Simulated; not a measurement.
**SCF questions for Co3O4**

The cell (14 atoms) is Co3O4 as a measured crystal structure (space group Fd-3m). Source: COD entry 9005888; the sample's temperature and pressure aren't taken into account, and it need not be the stable phase.

```
Co O
1.0
     0.00000    4.04840    4.04840
     4.04840    0.00000    4.04840
     4.04840    4.04840    0.00000
Co O
6 8
Cartesian
  6.0726 6.0726 6.0726
  4.0484 4.0484 4.0484
  1.0121 1.0121 1.0121
  1.0121 3.0363 3.0363
  3.0363 3.0363 1.0121
  3.0363 1.0121 3.0363
  7.1900 7.1900 7.1900
  2.9310 5.1658 5.1658
  4.9552 4.9552 7.1900
  5.1658 2.9310 5.1658
  7.1900 4.9552 4.9552
  2.9310 2.9310 2.9310
  4.9552 7.1900 4.9552
  5.1658 5.1658 2.9310
```

Site labels below count the atoms in this order, from 1.

Method: DFT, PBE, PAW, plane waves, scalar-relativistic.

| Setting | Value |
| --- | --- |
| Plane-wave cutoff | 420 eV |
| k-point mesh | 3×3×3 (Γ-centred) |
| Occupations | Gaussian smearing, 0.05 eV |
| Valence electrons | 150 |
| Spin | collinear, starting moments Co1 3.00, Co2 3.00, Co3 3.00, Co4 3.00, Co5 3.00, Co6 3.00 μB |

Site moments are integrals over atomic spheres and don't add up to the total.

The starting density is a sum of atomic densities. β is the mixing step of the charge; the magnetisation has a step of its own, which the program sets unless it is named.

A semilocal functional without U tends to delocalise d and f electrons, and can give a metal where the real compound is an insulator. Gaps of semilocal functionals run low against measured ones. Only one magnetic start was run, with no search, so the state need not be the lowest.

Default run: converged in 27 iterations, magnetic with very unequal moments on like atoms, site moments Co1 2.18, Co2 2.18, Co3 0.10, Co4 0.10, Co5 0.10, Co6 0.10 μB, total 6.00 μB per cell, a gap of 0.37 eV on the k-mesh. The search for lower states is off, and runs that name a mixer don't switch to direct minimisation.

Problem. Outcome with Anderson, β 0.5, backtracking line search (limit 100 iterations)?

Solution. Not converged after 100 iterations. The residual stops falling and stays near 7e+00 eV over the last third of the run.

Problem. Outcome with linear mixing, β 1.0, Kerker (limit 100 iterations)?

Solution. Not converged after 100 iterations. The run falls into a cycle of 2 steps and the residual stays around 6e+03 eV: the energy estimate swings by 200 eV, as each step overshoots and the next one undoes it.

Problem. Outcome with Fermi–Dirac width 0.01 eV, no switch to direct minimisation (limit 100 iterations)?

Solution. Converged in 25 iterations: free energy unchanged, zero-width estimate unchanged.

Problem. Outcome with Fermi–Dirac smearing, width 0.05 eV (limit 100 iterations)?

Solution. Converged in 22 iterations: free energy shifted by -0.1 meV/atom, zero-width estimate shifted by +0.1 meV/atom, forces change by up to 0.002 eV/Å.

Problem. Change to Broyden, β 0.5, preconditioner LDOS (limit 100 iterations). Does it converge, and to what?

Solution. Converged in 19 iterations: the same free energy.

Problem. Rank these settings by the iterations they needed, fewest first.
A. Broyden, β 0.5, preconditioner LDOS
B. Broyden, β 0.5, preconditioner Kerker
C. default SCF settings

Solution. A (19), B (23), C (27).

Launched as:
```sh
dft run input.yaml --threads 2 --pin off --max-ram 5120MiB --backend cpu --events-out ev --progress --plain --runs-dir out
```

Machine: 2 threads of Arm Neoverse V1 (shared host).

Problem. About how long does the default run take there, and how much memory does it need?

Solution. 13 s, 0.5 GiB (27 iterations, 4 k-points after symmetry).
